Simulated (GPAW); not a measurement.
Runs of GPAW 26.7.0 on C. The structure is cubic, space group Fd-3m (No. 227). The conventional cell has a = 3.567 Å, b = 3.567 Å, c = 3.567 Å, α = 90.00°, β = 90.00°, γ = 90.00°. C (site symmetry -43m) is surrounded by 4 C at 1.54 Å. This isn't the form of C at room conditions, which is graphite.

```csv
task,level,potentials or basis,cell,smearing,optimizer,fmax,max steps,convergence,eigensolver,gap on the mesh (eV),pressure (GPa),relaxed volume (Å³/atom)
relaxation of cell and atoms,revPBE+D4,"the program's PAW data sets (release 1.2.1) made for this functional, pw",relaxed,fermi-dirac 0.05 eV,LBFGS,0.05 eV/Å,40,density=1e-05 forces=0.0001,-,(a),0.1,5.58
single point,PBE,"GPAW PAW data sets (gpaw-data 1.2.1), pw",as given,gaussian 0.03 eV,-,-,-,-,-,4.14,1.4,-
single point,PBE,"GPAW PAW data sets (gpaw-data 1.2.1), pw",as given,gaussian 0.011 eV,-,-,-,-,-,4.14,1.4,-
relaxation of cell and atoms,BLYP+D3(BJ),"PAW data sets generated in the run's folder for this functional, pw",relaxed,fermi-dirac 0.05 eV,BFGS,0.01 eV/Å,40,density=1e-05 forces=0.0001,davidson,4.46,0.2,5.67
```

Alike in all rows: no spin polarisation; k mesh 13 × 13 × 13; cutoff (eV) 800.

Task: Estimate the missing entries.

Result: (a) 4.17.

Caveats: an odd mesh through Γ misses points on the zone boundary, where band edges often lie; the real-space grid changes only in steps as the cell moves (some runs).

Wall times with 2 atoms in the input: PBE single point (2 runs), 14 s each; BLYP+D3(BJ) cell relaxation, 22 s; revPBE+D4 cell relaxation, 57 s. They ran on one thread of Arm Neoverse V1. Each time covers all that its run computed. The hosts were shared with other jobs, which can slow a run.
